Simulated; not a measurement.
The system is EuMg2Bi2.

```
Bi Eu Mg
1.0
     4.77160    0.00000    0.00000
    -2.38580    4.13233    0.00000
     0.00000    0.00000    7.83650
Bi Eu Mg
2 1 2
Cartesian
  0.0000 2.7549 5.8780
  2.3858 1.3774 1.9585
  0.0000 0.0000 0.0000
  0.0000 2.7549 2.9183
  2.3858 1.3774 4.9182
```

| Item | Value |
| --- | --- |
| Program | unnamed code |
| Task | single point |
| Functional | PBE |
| Potentials or basis | built-in PAW |
| Cutoff | 420 eV (not typed: the program's choice for these potentials) |
| k mesh | 7 × 7 × 4 |
| Occupations | fermi-dirac, width 0.05 eV |
| Spin | collinear spin, ferromagnetic start |
| Starting moments | [0.0, 0.0, 7.0, 0.0, 0.0] μB |

On this cell: pressure 1.1 GPa; largest force 0.175 eV/Å; net moment 7.00 μB per cell; site moments Bi -0.02; Eu +6.89; Mg -0.01 μB; band gap on the k mesh none (metal or under the smearing width).

The same run follows on a disturbed copy (atoms moved at random, drawn with an rms of 0.05 Å):

```
Bi Eu Mg
1.0
     4.77160    0.00000    0.00000
    -2.38580    4.13233    0.00000
     0.00000    0.00000    7.83650
Bi Eu Mg
2 1 2
Direct
  0.32698 0.67387 0.74779
  0.66650 0.32118 0.24866
  0.00360 0.00321 0.99398
  0.32998 0.66610 0.37193
  0.66302 0.32286 0.62320
```

Q: What changes?

A: The energy (extrapolated to zero smearing) moves by +6.0 meV/atom; pressure 1.3 GPa; largest force 0.405 eV/Å; net moment 7.00 μB per cell; site moments Bi -0.02; Eu +6.88; Mg -0.00 μB; band gap on the k mesh none (metal or under the smearing width).

Forces in eV/Å, atoms in the order of the input:
```
Bi   0.232 -0.277  0.183
Bi  -0.159  0.231 -0.262
Eu  -0.052 -0.041  0.116
Mg   0.126 -0.163 -0.091
Mg  -0.147  0.251  0.055
```

Stress tensor (GPa, compression positive):
```
 0.98  0.23  0.03
 0.23  1.67 -0.16
 0.03 -0.16  1.12
```

Caveats: spin-orbit coupling is left out, which moves the levels of the heavy elements; without U or exact exchange the f levels are misplaced, which can close gaps and shift moments and volumes.

Time and hardware: of two timed runs behind this (PBE single point; inputs of 5 atoms), the shorter needed 23 s of wall time and the longer 1.7 min, on 2 threads of Arm Neoverse V1. Launch command: `dft run input.yaml --threads 2 --pin off --max-ram 5120MiB --backend cpu --events-out ev --progress --plain --runs-dir out`. The hosts were shared, and the program was a development build.
